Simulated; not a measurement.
## Equilibrium volume of Fe by functional

```
Fe
1.0
     2.43416    0.00000    0.00000
    -1.21708    2.10804    0.00000
     0.00000    0.00000    3.84193
Fe
2
Direct
  0.33333 0.66667 0.25000
  0.66667 0.33333 0.75000
```

Structure from Materials Project entry mp-136 (possibly hypothetical), not relaxed further.

Spin polarisation is left out, and whether a magnetic state lies lower isn't shown here.

All-electron LAPW, scalar-relativistic.

Settings: a Γ-centred 17×17×10 k mesh, Fermi–Dirac smearing of 0.08 eV, basis error target 0.25 meV/atom, no spin polarisation.

With PBE, a Birch–Murnaghan fit over five volumes gives V0 = 10.20 Å³/atom, B0 = 289.4 GPa and B0′ = 4.56. At the listed cell (9.86 Å³/atom) the functionals give these pressures:

```json
{"functional": "PBE", "P (GPa)": "10.81"}
{"functional": "LDA", "P (GPa)": "-10.28"}
{"functional": "PBEsol", "P (GPa)": "-1.26"}
{"functional": "r²SCAN", "P (GPa)": "0.40"}
```

Problem. Taking the stiffness at this cell, B = B0 + B0′P = 338.7 GPa, to hold for all functionals, estimate each one's zero-pressure volume for this shape.

Solution. Murnaghan's form from the cell, V0 = V (1 − B0′P/B)^(−1/B0′), gives LDA 9.58, PBEsol 9.82, r²SCAN 9.87 Å³/atom, against 10.20 for PBE; in length, LDA -2.1 %, PBEsol -1.3 %, r²SCAN -1.1 % from PBE. Each functional's own stiffness differs, by 20 to 30 % at times, and the shifts of volume are uncertain by as much.

Problem. A second LDA run at V/V(cell) = 0.96 gives 3.23 GPa. Use both LDA points to improve its estimate.

Solution. The mean modulus over that step is −ΔP/Δln V = 331 GPa. A Murnaghan curve with the same B0′ through both points has B0 = 348 GPa and V0 = 9.55 Å³/atom, which replaces the first estimate of 9.58.

Problem. A second PBEsol run at V/V(cell) = 1.04 gives -12.62 GPa. Use both PBEsol points to improve its estimate.

Solution. The mean modulus over that step is −ΔP/Δln V = 290 GPa. A Murnaghan curve with the same B0′ through both points has B0 = 322 GPa and V0 = 9.82 Å³/atom, which confirms the first estimate of 9.82.

Run times: 15 timed runs behind this (inputs of 2 atoms) took 23 to 90 s of wall time each (median 57 s), on one thread of Arm Neoverse V1 (where recorded). Some hosts were shared with other jobs. The program was a development build.
